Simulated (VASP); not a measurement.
# GaAs (P6_3mc) in VASP: notebook

The runs below take GaAs through relaxation of cell and atoms, single point, with PBE.

All numbers are computed with VASP 6.6.1; they aren't measurements. Logs are shortened: lines on timing, memory, paths and dates and some standing lists are left out, and cuts for length are marked.

### 1 Starting point

The structure is hexagonal, space group P6_3mc (No. 186). Conventional cell: a = 3.994 Å, b = 3.994 Å, c = 6.586 Å, α = 90.00°, β = 90.00°, γ = 120.00°. As (site symmetry 3m) is surrounded by 4 Ga at 2.45 to 2.46 Å. Ga (site symmetry 3m) is surrounded by 4 As at 2.45 to 2.46 Å.

Measurements of this composition are mostly on another form, of space group No. 216.

### 2 Relaxation of cell and atoms, PBE

Input file INCAR:

```
  ALGO = Normal
  EDIFF = 1E-7
  EDIFFG = -0.02
  ENCUT = 580
  GGA = PE
  IBRION = 2
  ISIF = 3
  ISMEAR = -1
  LASPH = T
  LCHARG = F
  LREAL = F
  LWAVE = F
  NELM = 80
  NSW = 40
  PREC = Accurate
  SIGMA = 0.05
```

Input file KPOINTS:

```
k-points
0
Gamma
  8 8 4
```

Input file POSCAR:

```
GaAs
1.0
    3.9935904432      0.0000000000      0.0000000000
   -1.9967952216      3.4585507761      0.0000000000
    0.0000000000      0.0000000000      6.5861091900
As Ga
2 2
Direct
    0.6666666667      0.3333333333      0.8740159000
    0.3333333333      0.6666666667      0.3740159000
    0.6666666667      0.3333333333      0.4999841000
    0.3333333333      0.6666666667      0.9999841000
```

Potentials or basis: VASP PAW PBE potentials, release 54 (As, Ga).

The run is started by

```
> cat potpaw_PBE.54/As/POTCAR potpaw_PBE.54/Ga/POTCAR > POTCAR
> mpirun -np 1 vasp_std > vasp.out
```

OUTCAR:

```text
EDIFF = 1E-7
   EDIFFG = -0.02
   ENCUT = 580
   GGA = PE
   IBRION = 2
   ISIF = 3
   ISMEAR = -1
   LASPH = T
   LREAL = F
   NELM = 80
   NSW = 40
   PREC = Accurate

 ion  position               nearest neighbor table
   1  0.667  0.333  0.874-   4 2.45   4 2.45   4 2.45   3 2.46
   2  0.333  0.667  0.374-   3 2.45   3 2.45   3 2.45   4 2.46
   3  0.667  0.333  0.500-   2 2.45   2 2.45   2 2.45   1 2.46
   4  0.333  0.667  1.000-   1 2.45   1 2.45   1 2.45   2 2.46

  LATTYP: Found a hexagonal cell.
 ALAT       =     3.9935904432
 C/A-ratio  =     1.6491699096

  Lattice vectors:

 A1 = (   3.9935904432,   0.0000000000,   0.0000000000)
 A2 = (  -1.9967952216,   3.4585507761,   0.0000000000)
 A3 = (   0.0000000000,   0.0000000000,   6.5861091900)

Analysis of symmetry for initial positions (statically):
=====================================================================
 Subroutine PRICEL returns:
 Original cell was already a primitive cell.

 Routine SETGRP: Setting up the symmetry group for a
 hexagonal supercell.

 Subroutine GETGRP returns: Found 12 space group operations
 (whereof  6 operations were pure point group operations)
 out of a pool of 24 trial point group operations.

The static configuration has the point symmetry C_3v.
 The point group associated with its full space group is C_6v.

Analysis of symmetry for dynamics (positions and initial velocities):
=====================================================================
 Subroutine PRICEL returns:
 Original cell was already a primitive cell.

 Routine SETGRP: Setting up the symmetry group for a
 hexagonal supercell.

 Subroutine GETGRP returns: Found 12 space group operations
 (whereof  6 operations were pure point group operations)
 out of a pool of 24 trial point group operations.

The dynamic configuration has the point symmetry C_3v.
 The point group associated with its full space group is C_6v.

 Subroutine INISYM returns: Found 12 space group operations
 (whereof  6 operations are pure point group operations),
 and found     1 'primitive' translations

----------------------------------------------------------------------------------------

                                     Primitive cell

  volume of cell :      90.9676

  direct lattice vectors                    reciprocal lattice vectors
     3.993590443  0.000000000  0.000000000     0.250401240  0.144569223  0.000000000
    -1.996795222  3.458550776  0.000000000     0.000000000  0.289138447  0.000000000
     0.000000000  0.000000000  6.586109190     0.000000000  0.000000000  0.151834713

  length of vectors
     3.993590443  3.993590443  6.586109190     0.289138447  0.289138447  0.151834713

  position of ions in fractional coordinates (direct lattice)
     0.666666667  0.333333333  0.874015900
     0.333333333  0.666666667  0.374015900
     0.666666667  0.333333333  0.499984100
     0.333333333  0.666666667  0.999984100

  ion indices of the primitive-cell ions
   primitive index   ion index
                 1           1
                 2           2
                 3           3
                 4           4

----------------------------------------------------------------------------------------

 KPOINTS: k-points

Automatic generation of k-mesh.
 Grid dimensions read from file:
 generate k-points for:    8    8    4

 Generating k-lattice:

  Cartesian coordinates                     Fractional coordinates (reciprocal lattice)
     0.031300155  0.018071153  0.000000000     0.125000000  0.000000000  0.000000000
     0.000000000  0.036142306  0.000000000     0.000000000  0.125000000  0.000000000
     0.000000000  0.000000000  0.037958678     0.000000000  0.000000000  0.250000000

  Length of vectors
     0.036142306  0.036142306  0.037958678

  Shift w.r.t. Gamma in fractional coordinates (k-lattice)
     0.000000000  0.000000000  0.000000000

 Subroutine IBZKPT returns following result:
 ===========================================

 Found     30 irreducible k-points:

 Following reciprocal coordinates:
            Coordinates               Weight
  0.000000  0.000000  0.000000      1.000000
  0.125000  0.000000  0.000000      6.000000
  0.250000  0.000000  0.000000      6.000000
  0.375000  0.000000  0.000000      6.000000
  0.500000  0.000000  0.000000      3.000000
  0.125000  0.125000  0.000000      6.000000
[... 16 lines left out ...]
  0.250000  0.000000  0.500000      6.000000
  0.375000  0.000000  0.500000      6.000000
 [... further k-points ...]
   k-points           NKPTS =     30   k-points in BZ     NKDIM =     30   number of bands    NBANDS=     12
   number of dos      NEDOS =    301   number of ions     NIONS =      4
   total plane-waves  NPLWV =  55296
   dimension x,y,z NGX =    32 NGY =   32 NGZ =   54
   dimension x,y,z NGXF=    64 NGYF=   64 NGZF=  108
   ions per type =               2   2
   NGX,Y,Z   is equivalent  to a cutoff of  13.32, 13.32, 13.63 a.u.
   NGXF,Y,Z  is equivalent  to a cutoff of  26.64, 26.64, 27.26 a.u.
 SYSTEM =  unknown system
   PREC   = accura    normal or accurate (medium, high low for compatibility)
   ISTART =      0    job   : 0-new  1-cont  2-samecut
   ICHARG =      2    charge: 1-file 2-atom 10-const
   ISPIN  =      1    spin polarized calculation?
   LNONCOLLINEAR =      F non collinear calculations
   LSORBIT =      F    spin-orbit coupling
   LASPH  =      T    aspherical Exc in radial PAW
   ENCUT  =  580.0 eV  42.63 Ry    6.53 a.u.   7.84  7.84 12.93*2*pi/ulx,y,z
   NELM   =     80;   NELMIN=  2; NELMDL= -5     # of ELM steps
   EDIFF  = 0.1E-06   stopping-criterion for ELM
   LREAL  =      F    real-space projection
   EDIFFG = -.2E-01   stopping-criterion for IOM
   NSW    =     40    number of steps for IOM
   IBRION =      2    ionic relax: 0-MD 1-quasi-New 2-CG
   NFREE  =      1    steps in history (QN), initial steepest desc. (CG)
   ISIF   =      3    stress and relaxation
   ISYM   =      2    0-nonsym 1-usesym 2-fastsym
   POTIM  = 0.5000    time-step for ionic-motion
   TEBEG  =    0.0;   TEEND  =   0.0 temperature during run
   PSTRESS=    0.0 pullay stress
   NELECT =      16.0000    total number of electrons
   NUPDOWN=      -1.0000    fix difference up-down
   EMIN   =  10.00;   EMAX   =-10.00  energy-range for DOS
   EFERMI =   0.00;   METHOD = LEGACY
   ISMEAR =    -1;   SIGMA  =   0.05  broadening in eV -4-tet -1-fermi 0-gaus
   EFERMI_NEDOS =   21; number of points for ismear=-14 and -15
   IALGO  =     38    algorithm
   IMIX   =      4    mixing-type and parameters
     AMIX     =   0.40;   BMIX     =  1.00
     AMIX_MAG =   1.60;   BMIX_MAG =  1.00
  volume/ion in A,a.u.               =      22.74       153.47
  Fermi-wavevector in a.u.,A,eV,Ry     =   0.917246  1.733344 11.447136  0.841341
  Thomas-Fermi vector in A             =   2.042193
   LORBIT       =      0    0 simple, 1 ext, 2 COOP (PROOUT), +10 PAW based schemes
   GGA     = PE    functional components
   LHFCALC =     F    Hartree Fock is set to
   AEXX    =    0.0000 exact exchange contribution
   IVDW    =     0    specifies the selected vdW correction
   LEPSILON=     F    determine dielectric tensor
   LRPA    =     F    only Hartree local field effects (RPA)
 conjugate gradient relaxation of ions
 non-spin polarized calculation
  energy-cutoff  :      580.00
  volume of cell :       90.97
 maximum number of plane-waves:      2900
 NGX is ok and might be reduce to    32
   NGX = 15   NGY = 15   NGZ = 25

--------------------------------------- Ionic step        1  -------------------------------------------

 number of electron      15.9999999 magnetization

 Free energy of the ion-electron system (eV)
  ---------------------------------------------------
  ext. energy  EPLUGINS =         0.00000000
  ---------------------------------------------------
  free energy    TOTEN  =       -16.47879812 eV

  energy without entropy =      -16.47876162  energy(sigma->0) =      -16.47877987

------------------------ aborting loop because EDIFF is reached ----------------------------------------

  FORCE on cell =-STRESS in cart. coord.  units (eV):
  Direction    XX          YY          ZZ          XY          YZ          ZX
  --------------------------------------------------------------------------------------
  -------------------------------------------------------------------------------------
  Total        1.9935982      1.9935982      1.9114513      0.0000000      0.0000000      0.0000000
  in kB       35.1124885     35.1124885     33.6656661      0.0000000      0.0000000      0.0000000
  external PRESSURE =      34.6302143 kB  Pullay stress =       0.0000000 kB
[... 61 lines left out ...]
  energy  without entropy=      -16.5181160795  energy(sigma->0) =      -16.51857168

--------------------------------------- Ionic step        3  -------------------------------------------

 number of electron      16.0000001 magnetization

 Free energy of the ion-electron system (eV)
  ---------------------------------------------------
  ext. energy  EPLUGINS =         0.00000000
  ---------------------------------------------------
  free energy    TOTEN  =       -16.52646740 eV

  energy without entropy =      -16.52591233  energy(sigma->0) =      -16.52618986

 E-fermi :   2.4922     XC(G=0):  -8.9491

 val. band max:        2.3873102581   @ k =   0.0000   0.0000   0.0000
 cond. band min:       2.5489873864   @ k =   0.0000   0.0000   0.0000
 fundamental gap:      0.1616771283
 Fermi energy:         2.4921737646

 k-point     1 :       0.0000    0.0000    0.0000
  band No.  band energies     occupation
      1     -10.0249      2.00000
      2      -8.5403      2.00000
      3      -4.0298      2.00000
      4       1.2247      2.00000
      5       1.2247      2.00000
      6       2.2062      1.99346
      7       2.3873      1.78128
      8       2.3873      1.78128
      9       2.5490      0.48601
     10       3.0133      0.00006
     11       5.8983      0.00000
     12       5.8983      0.00000
[... 331 lines left out ...]
 k-point    24 :       0.3750    0.0000    0.5000
  band No.  band energies     occupation
      1      -8.4721      2.00000
      2      -8.4721      2.00000
      3      -3.5968      2.00000
      4      -3.5968      2.00000
      5       0.1871      2.00000
      6       0.1871      2.00000
      7       0.5824      2.00000
      8       0.5824      2.00000
      9       3.8869      0.00000
     10       3.8869      0.00000
     11       5.7112      0.00000
     12       5.7112      0.00000

 [... further k-points ...]

------------------------ aborting loop because EDIFF is reached ----------------------------------------

  FORCE on cell =-STRESS in cart. coord.  units (eV):
  Direction    XX          YY          ZZ          XY          YZ          ZX
  --------------------------------------------------------------------------------------
  -------------------------------------------------------------------------------------
  Total        0.0027191      0.0027191      0.0102499      0.0000000     -0.0000000     -0.0000000
  in kB        0.0455654      0.0455654      0.1717653      0.0000000     -0.0000000     -0.0000000
  external PRESSURE =       0.0876320 kB  Pullay stress =       0.0000000 kB
[... 19 lines left out ...]
  FREE ENERGIE OF THE ION-ELECTRON SYSTEM (eV)
  ---------------------------------------------------
  free  energy   TOTEN  =       -16.5264673959 eV

  energy  without entropy=      -16.5259123299  energy(sigma->0) =      -16.52618986

 reached required accuracy - stopping structural energy minimisation
```

It took 2.1 min on 1 thread of AMD EPYC 7R43 (Zen 3), shared host; peak memory 0.22 GiB.

Results:

| Property | Result |
| --- | --- |
| Free energy | -16.5265 eV |
| Relaxed volume | 23.90 Å³/atom |
| Relaxed cell | a = 4.061 Å, b = 4.061 Å, c = 6.693 Å, α = 90.00°, β = 90.00°, γ = 120.00° |
| Space group after relaxing (to 0.05 Å) | P6_3mc (No. 186) |
| Energy gained by relaxing | 11.9 meV/atom |
| Ionic steps | 3 |
| Pressure after relaxing | 0.0 GPa |
| Largest force after relaxing | 0.013 eV/Å |
| Band gap on the k mesh | 0.16 eV, direct |

Forces on the atoms (eV/Å):
```
As   0.000  0.000  0.013
As   0.000  0.000  0.013
Ga   0.000  0.000 -0.013
Ga   0.000  0.000 -0.013
```

Step by step:
```tsv
step	energy change (eV)	largest force (eV/Å)	pressure (GPa)	volume (Å³)
1	0.0000	0.0179	3.46	90.97
2	-0.0402	0.0215	-1.17	97.59
3	-0.0477	0.0128	0.01	95.61
```

Final structure:
```yaml
crystal:
  lattice:
    - [4.06130, 0.00000, 0.00000]
    - [-2.03065, 3.51719, 0.00000]
    - [0.00000, 0.00000, 6.69317]
  atoms:
    - { symbol: As, position: [0.66667, 0.33333, 0.87392] }
    - { symbol: As, position: [0.33333, 0.66667, 0.37392] }
    - { symbol: Ga, position: [0.66667, 0.33333, 0.50008] }
    - { symbol: Ga, position: [0.33333, 0.66667, 0.00008] }
```

PBE gaps usually lie below the measured ones, often by a third to a half.

### 3 Single point, PBE

Input file INCAR:

```
SYSTEM = GaAs
ALGO = Normal
EDIFF = 1E-6
ENCUT = 520
GGA = PE
ISIF = 2
ISMEAR = 0
LASPH = .TRUE.
LCHARG = .FALSE.
LREAL = .FALSE.
LWAVE = .FALSE.
NBANDS = 26
NELM = 60
PREC = Accurate
SIGMA = 0.03
```

Input file KPOINTS:

```
k-points
0
G
  8 8 4
  0 0 0
```

POSCAR is that of step 2.

Potentials or basis: VASP PAW PBE potentials, release 64 (As, Ga_d).

The run is started by

```
> cat potpaw_PBE.64/As/POTCAR potpaw_PBE.64/Ga_d/POTCAR > POTCAR
> mpirun -np 1 vasp_std > vasp.out
```

Wall time 48 s (1 thread of Intel Xeon Platinum 8375C at 2.90GHz (Ice Lake), shared host); peak memory 0.23 GiB.

Results (log left out):

- Free energy: -16.4645 eV
- Pressure: 2.9 GPa
- Largest force: 0.015 eV/Å
- Band gap on the k mesh: 0.47 eV, direct

Forces in eV/Å, atoms in the order of the input:
```
As   0.000  0.000 -0.015
As   0.000  0.000 -0.015
Ga   0.000  0.000  0.015
Ga   0.000  0.000  0.015
```

Stress tensor (GPa, compression positive):
```
2.95 0.00 0.00
0.00 2.95 0.00
0.00 0.00 2.84
```

Levels at points of the mesh, in eV from the valence-band top:
| k point | band 14 | band 15 | band 16 | band 17 | band 18 | band 19 | band 20 | band 21 | band 22 | band 23 |
| --- | --- | --- | --- | --- | --- | --- | --- | --- | --- | --- |
| (0.00, 0.00, 0.00) | -1.25 | -1.25 | -0.18 | 0.00 | 0.00 | 0.47 | 0.71 | 3.48 | 3.48 | 3.84 |
| (0.50, 0.00, 0.00) | -5.85 | -4.11 | -2.72 | -2.42 | -1.22 | 1.32 | 2.29 | 3.79 | 4.55 | 5.53 |
| (0.00, 0.00, 0.50) | -4.27 | -0.71 | -0.71 | -0.71 | -0.71 | 1.43 | 1.43 | 4.29 | 4.29 | 4.29 |
| (0.50, 0.00, 0.50) | -6.73 | -2.21 | -2.21 | -2.09 | -2.09 | 1.28 | 1.28 | 2.91 | 2.91 | 6.81 |

### 4 Single point, PBE

Input file INCAR:

```
SYSTEM = GaAs
PREC     = Accurate       ! precision mode
ENCUT    = 520            ! plane-wave cutoff, eV
EDIFF    = 1E-6           ! SCF threshold, eV
ISMEAR   = 0              ! smearing method
SIGMA    = 0.011          ! smearing width, eV
LREAL    = .False.        ! projectors in reciprocal space
LASPH    = .True.         ! aspherical terms in the spheres
NELM     = 60             ! most SCF steps
ALGO     = Fast           ! electronic algorithm
ISIF     = 2              ! what is computed and relaxed
LWAVE    = .False.        ! write WAVECAR
LCHARG   = .False.        ! write CHGCAR
GGA      = PE             ! functional
NBANDS   = 26             ! bands
```

Input file KPOINTS:

```
Automatic mesh
0
Gamma
  8 8 4
  0 0 0
```

POSCAR is that of step 3.

The run is started by

```
> cat potpaw_PBE.64/As/POTCAR potpaw_PBE.64/Ga_d/POTCAR > POTCAR
> mpirun -np 1 vasp_std > vasp.out
```

It took 67 s on 1 thread of Intel Xeon Platinum 8488C (Sapphire Rapids), shared host; peak memory 0.23 GiB.

The run converged. Its results:

| Item | Value |
| --- | --- |
| Free energy | -16.4645 eV |
| Pressure | 2.9 GPa |
| Largest force | 0.015 eV/Å |
| Band gap on the k mesh | 0.47 eV, direct |

Forces in eV/Å, atoms in the order of the input:
```
As   0.000  0.000 -0.015
As   0.000  0.000 -0.015
Ga   0.000  0.000  0.015
Ga   0.000  0.000  0.015
```

Stress tensor (GPa, compression positive):
```
2.98 0.00 0.00
0.00 2.98 0.00
0.00 0.00 2.87
```

Levels at points of the mesh, in eV from the valence-band top:
```
           k point  band 14  band 15  band 16  band 17  band 18  band 19  band 20  band 21  band 22  band 23
(0.00, 0.00, 0.00)    -1.25    -1.25    -0.18     0.00     0.00     0.47     0.71     3.48     3.48     3.84
(0.50, 0.00, 0.00)    -5.85    -4.11    -2.72    -2.42    -1.22     1.32     2.29     3.79     4.55     5.53
(0.00, 0.00, 0.50)    -4.27    -0.71    -0.71    -0.71    -0.71     1.43     1.43     4.29     4.29     4.29
(0.50, 0.00, 0.50)    -6.73    -2.21    -2.21    -2.09    -2.09     1.28     1.28     2.91     2.91     6.81
```

A k mesh can miss the band edges. PBE gaps usually lie below the measured ones, often by a third to a half.

### 5 The runs side by side

```csv
task,potentials or basis,cell,cutoff (eV),smearing,gap on the mesh (eV),pressure (GPa),largest force (eV/Å)
relaxation of cell and atoms,"VASP PAW PBE potentials, release 54 (As, Ga)",relaxed,580,fermi-dirac 0.05 eV,0.16,0.0,0.01
single point,"VASP PAW PBE potentials, release 64 (As, Ga_d)",as given,520,gaussian 0.03 eV,0.47,2.9,0.01
single point,"VASP PAW PBE potentials, release 64 (As, Ga_d)",as given,520,gaussian 0.011 eV,0.47,2.9,0.01
```

Alike in all rows: level PBE; no spin polarisation; k mesh 8 × 8 × 4.

Total energies depend on the potentials used, so only differences within one code and one set of settings carry meaning.
